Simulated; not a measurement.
Does relaxation matter for the field gradients of Si3N4 with oxygen replacing N?

Start: a supercell of Si3N4 (space group P6_3) built from an entry of the Crystallography Open Database (COD), with all atoms left at the host's positions.

```
Si O N
1.0
     7.59500    0.00000    0.00000
    -3.79750    6.57746    0.00000
     0.00000    0.00000    8.70690
Si O N
18 1 23
Direct
  0.76870 0.17440 0.08333
  0.76870 0.17440 0.41667
  0.76870 0.17440 0.75000
  0.59430 0.76870 0.25000
  0.59430 0.76870 0.58333
  0.59430 0.76870 0.91667
  0.82560 0.59430 0.08333
  0.82560 0.59430 0.41667
  0.82560 0.59430 0.75000
  0.23130 0.82560 0.25000
  0.23130 0.82560 0.58333
  0.23130 0.82560 0.91667
  0.40570 0.23130 0.08333
  0.40570 0.23130 0.41667
  0.40570 0.23130 0.75000
  0.17440 0.40570 0.25000
  0.17440 0.40570 0.58333
  0.17440 0.40570 0.91667
  0.02970 0.32950 0.08833
  0.02970 0.32950 0.42167
  0.02970 0.32950 0.75500
  0.70020 0.02970 0.25500
  0.70020 0.02970 0.58833
  0.70020 0.02970 0.92167
  0.67050 0.70020 0.08833
  0.67050 0.70020 0.42167
  0.67050 0.70020 0.75500
  0.97030 0.67050 0.25500
  0.97030 0.67050 0.58833
  0.97030 0.67050 0.92167
  0.29980 0.97030 0.08833
  0.29980 0.97030 0.42167
  0.29980 0.97030 0.75500
  0.32950 0.29980 0.25500
  0.32950 0.29980 0.58833
  0.32950 0.29980 0.92167
  0.33333 0.66667 0.07813
  0.33333 0.66667 0.41147
  0.33333 0.66667 0.74480
  0.66667 0.33333 0.24480
  0.66667 0.33333 0.57813
  0.66667 0.33333 0.91147
```

Atoms are numbered from 1 in the order listed; like atoms form one site, named after its first atom.

Level of theory: DFT, PBE, plane waves and PAW, scalar-relativistic, 420 eV cutoff, Γ-centred 3×3×2 k-points, Fermi–Dirac smearing 0.01 eV, cell charge +1.

The largest force at the start is 4.6 eV/Å. Relaxing the ions at fixed cell moves them by 1.209 Å at most (atom 38, N) and 0.485 Å rms.

| site | atom | moved (Å) | first shell before | first shell after | V_zz before (10²¹ V/m²) | η before |
| --- | --- | --- | --- | --- | --- | --- |
| Si1 | 1 | 0.237 | 2 N at 1.70–1.77 Å, 1 O at 1.73 Å | 3 N at 1.70–1.71 Å, 1 O at 1.82 Å | -5.57 | 0.80 |
| Si2 | 2 | 0.227 | 3 N at 1.70–1.77 Å | 4 N at 1.72–1.74 Å | 5.83 | 0.38 |
| Si3 | 3 | 0.214 | 3 N at 1.70–1.77 Å | 4 N at 1.72–1.74 Å | 5.86 | 0.48 |
| Si16 | 16 | 0.271 | 1 O at 1.70 Å, 2 N at 1.73–1.77 Å | 3 N at 1.70–1.71 Å, 1 O at 1.79 Å | -4.13 | 0.91 |
| Si17 | 17 | 0.220 | 3 N at 1.70–1.77 Å | 4 N at 1.72–1.74 Å | 5.73 | 0.44 |
| O | 19 | 0.176 | 3 Si at 1.70–1.77 Å | 3 Si at 1.79–1.82 Å | -9.88 | 0.24 |
| N20 | 20 | 0.169 | 3 Si at 1.70–1.77 Å | 3 Si at 1.71–1.74 Å | -5.21 | 0.54 |
| N21 | 21 | 0.186 | 3 Si at 1.70–1.77 Å | 3 Si at 1.71–1.74 Å | -5.16 | 0.56 |
| N22 | 22 | 0.174 | 3 Si at 1.70–1.77 Å | 3 Si at 1.71–1.74 Å | -4.98 | 0.32 |
| N36 | 36 | 0.190 | 3 Si at 1.70–1.77 Å | 3 Si at 1.71–1.75 Å | -4.63 | 0.19 |
| N37 | 37 | 1.163 | 6 Si at 2.23–2.29 Å | 3 Si at 1.70–1.74 Å | 3.90 | 0.79 |
| N38 | 38 | 1.209 | 6 Si at 2.23–2.29 Å | 3 Si at 1.70–1.74 Å | 4.65 | 0.12 |
| N39 | 39 | 1.186 | 6 Si at 2.23–2.29 Å | 3 Si at 1.72–1.73 Å | 4.68 | 0.10 |
| N40 | 40 | 1.187 | 6 Si at 2.23–2.29 Å | 3 Si at 1.70–1.74 Å | 4.40 | 0.40 |
| N41 | 41 | 1.197 | 6 Si at 2.23–2.29 Å | 3 Si at 1.72–1.73 Å | 4.68 | 0.09 |
| N42 | 42 | 1.176 | 6 Si at 2.23–2.29 Å | 3 Si at 1.72–1.73 Å | 4.46 | 0.33 |

**Question.** What are V_zz and η after the relaxation?

**Answer.** 

| site | atom | V_zz after | η after | change of V_zz |
| --- | --- | --- | --- | --- |
| Si1 | 1 | 7.84 | 0.01 | – |
| Si2 | 2 | 1.55 | 0.52 | – |
| Si3 | 3 | 1.55 | 0.52 | – |
| Si16 | 16 | 6.42 | 0.24 | – |
| Si17 | 17 | -1.13 | 0.70 | -6.86 |
| O | 19 | -10.75 | 0.02 | -0.87 |
| N20 | 20 | -5.28 | 0.16 | -0.07 |
| N21 | 21 | -5.27 | 0.16 | -0.11 |
| N22 | 22 | -4.79 | 0.13 | +0.19 |
| N36 | 36 | -5.01 | 0.04 | -0.38 |
| N37 | 37 | -4.87 | 0.14 | -8.77 |
| N38 | 38 | -4.87 | 0.14 | -9.52 |
| N39 | 39 | -4.66 | 0.03 | -9.34 |
| N40 | 40 | -5.20 | 0.16 | -9.60 |
| N41 | 41 | -4.77 | 0.04 | -9.45 |
| N42 | 42 | -4.77 | 0.04 | -9.23 |

The largest change of V_zz along a kept axis is on N40, from 4.40 to -5.20. In per cent, |V_zz| changes by +9 on O, -4 to +8 on N (all sites that start above 0.5, bar those whose gradient vanishes or changes sign or whose main axis turns by over 40°). Where |V_zz| stays above 0.1 and the axes keep their order, η moves most on N21, from 0.56 to 0.16. On N38, N40, N37 V_xx and V_yy change places (or their axes turn by over 50°), so the two values of η hide a larger change. V_zz changes sign on Si17 (same axis), N39 (same axis), N41 (same axis), N38 (same axis), N42 (same axis), N40 (same axis), N37 (same axis). On Si3, Si2, Si1, Si16, Si18, Si12, Si10, Si6 and 9 more sites (not all in the table) the largest principal value lies along another axis in the second run, so the two V_zz can't be compared directly. The table leaves out 26 of the 42 sites, with |V_zz| up to 6.43; their tensors move by 6.82 at most along any direction. The statements above cover all sites. The host's own positions weren't relaxed first, so part of the change far from the defect can be the host's relaxation.

The defect repeats with the cell of 42 atoms, so it feels its images: sites between two images don't show the values beside a lone defect, and zeros or small values of η there can come from the images' arrangement. N and Si carry a gradient in the pure host already, so the values there aren't the defect's effect alone. A uniform background compensates the cell's charge.
Before: Forces reach 2.2 eV/Å even beyond 5.5 Å from the defect, so the host's positions may themselves be off equilibrium. The neighbours have not yet relaxed around the defect (largest force 4.6 eV/Å), so the values at and beside it are those of a strained start, not of the defect in a real crystal.
After: The cell keeps the host's lattice, where the PBE pressure is 8 GPa (in a charged cell this depends on the convention for the mean potential).

Timing: of two timed runs behind this (inputs of 42 atoms), the shorter took 1.8 min of wall time and the longer 9.9 min, on one thread of Arm Neoverse V2. Launch command: `dft run input.yaml --threads 1 --pin off --max-ram 3072MiB --backend cpu --events-out ev --progress --plain --runs-dir out`. The machines were shared with other jobs. The program was a development build.
